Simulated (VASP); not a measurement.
# InAgSe₂: on-the-fly training of a machine-learned force field

InAgSe₂, I-42d (no. 122), 16 atoms in the cell. PBE, machine-learned force field (on-the-fly training); PAW potentials In, Ag, Se (PBE set).

Atoms in the training cell: 16; Temperature the field is meant for (K): 300; Ensemble of the training: NVT, Langevin, temperature ramp.

## Input

INCAR:
```
ALGO     = Normal         # electronic algorithm
EDIFF    = 1E-6           # SCF threshold, eV
ENCUT    = 330            # plane-wave cutoff, eV
GGA      = PE             # functional
IBRION   = 0              # ionic algorithm
ISIF     = 2              # what is computed and relaxed
ISMEAR   = 0              # smearing method
ISYM     = 0            
KPAR     = 2            
LANGEVIN_GAMMA= 10 10 10     
LASPH    = True           # aspherical terms in the spheres
LCHARG   = False          # write CHGCAR
LREAL    = Auto         
LWAVE    = False          # write WAVECAR
MDALGO   = 3            
ML_LMLFF = True         
ML_MB    = 1200         
ML_MCONF = 600          
ML_MODE  = train        
NCORE    = 4            
NELM     = 80             # most SCF steps
NELMIN   = 4            
NSW      = 3000           # ionic steps
NWRITE   = 0            
POTIM    = 3              # step
PREC     = Normal         # precision mode
RANDOM_SEED= 616851 0 0   
SIGMA    = 0.05           # smearing width, eV
TEBEG    = 150          
TEEND    = 390           
```

KPOINTS:
```
k-points
0
Monkhorst-Pack
  2 2 1
```

POSCAR:
```
InAgSe2
1.0
    6.090000000000      0.000000000000      0.000000000000
    0.000000000000      6.090000000000      0.000000000000
    0.000000000000      0.000000000000     11.670000000000
In Ag Se
4 4 8
Direct
    0.492099197781     -0.013047871878      0.248723076493
    0.004142317616      0.511192576675      0.750564043184
   -0.005444801188     -0.007731826161      0.503849592652
    0.516106236876      0.502687377102     -0.006341021409
   -0.009441036507      0.515763734867      0.251043097381
    0.482934632094     -0.000824593033      0.744019403736
   -0.006199882700     -0.004807939146     -0.003667420934
    0.505452004634      0.499378463331      0.496969505100
    0.254035840656      0.758175914355      0.366552579067
    0.747470639149      0.240337464472      0.874109741774
    0.237296367027      0.250203846247      0.624805214699
    0.747001598513      0.739675600935      0.122963031720
    0.739247991116      0.236648189693      0.376155710707
    0.239070443962      0.761530010849      0.878684255300
    0.230317076922      0.252681072605      0.119335647159
    0.750325686898      0.750429871848      0.614776710600
```

Commands:
```
cat potpaw_PBE.64/In/POTCAR potpaw_PBE.64/Ag/POTCAR potpaw_PBE.64/Se/POTCAR > POTCAR
# POSCAR: the crystal's sites, moved at random by about 0.06 A along each axis
mpirun -np 8 vasp_std > vasp.out
cp ML_ABN ../ML_AB.train
```

## Result

- MD steps with a DFT calculation: 180
- MD steps: 3000
- Force error on the training data while learning (meV/Å): 13.0
- Energy error on the training data while learning (meV/atom): 0.196
- Last threshold of the force error (eV/Å): 0.0113

Errors on the training data as learning went on:

| MD step | Energy (meV/atom) | Forces (meV/Å) | Stress (kbar) |
|---|---|---|---|
| 1 | 0.277 | 69.1 | 136.22 |
| 5 | 0.061 | 35.5 | 0.09 |
| 10 | 0.013 | 17.8 | 0.09 |
| 14 | 0.049 | 15.7 | 0.12 |
| 141 | 0.093 | 10.6 | 0.12 |
| 292 | 0.102 | 10.4 | 0.15 |
| 549 | 0.126 | 11.4 | 0.18 |
| 778 | 0.133 | 11.7 | 0.20 |
| 826 | 0.150 | 11.6 | 0.20 |
| 920 | 0.155 | 12.1 | 0.22 |
| 1935 | 0.170 | 12.3 | 0.23 |
| 2138 | 0.181 | 12.5 | 0.23 |
| 2756 | 0.202 | 12.8 | 0.24 |
| 2934 | 0.196 | 13.0 | 0.24 |

DFT calculations in each fifth of the run: 64, 39, 6, 37, 34.

ML_LOGFILE:
```
ML_LOGFILE 0.2.5

* MEMORY INFORMATION ********************

Estimated memory consumption for ML force field generation (MB):

Persistent allocations for force field  :    285.5
|
|-- CMAT for basis  :     55.7
|-- SINV for basis  :      9.5
|-- FMAT for basis  :    126.8
|-- DESC for basis  :      9.9
|-- DESC product matrix  :      4.9

Persistent allocations for ab initio data     :      1.0
|
|-- Ab initio data  :      0.9
|-- Ab initio data (new)  :      0.0

Temporary allocations for sparsification  :     44.0
|
|-- SVD matrices  :     43.9

Other temporary allocations  :     30.8
|
|-- Descriptors  :      4.2
|-- Regression  :     22.0
|-- Prediction  :      4.6

Total memory consumption  :    375.1

********************

* MACHINE LEARNING SETTINGS ********************

General settings
------------------------------------------------------------
Machine learning operation mode in strings (supertag)  :         train (I) ML_MODE
Machine learning operation mode  :             0     ML_ISTART
Machine learning force field type  :        kernel     ML_TYPE
Controls the verbosity of the output at each MD step when machine learning is used  :             1     ML_OUTPUT_MODE
[... 444 lines left out ...]

Program part                                         system clock (sec)       cpu time (sec)
---------------------------------------------------|--------------------|-------------------
Setup (file I/O, parameters,...)                   |              0.381 |              0.274
Descriptor and design matrix                       |             18.493 |             16.387
Sparsification of configurations                   |              3.689 |              3.262
Regression                                         |              6.473 |              5.755
Prediction                                         |             61.581 |             54.843
---------------------------------------------------|--------------------|-------------------
TOTAL                                              |             90.617 |             80.521

********************
```

Limits: These errors are on the data that the field was fitted to, not on fresh structures.

VASP 6.6.1 took 472 s on 8 cores (AMD EPYC 9R45 (Zen 5)), a shared host.
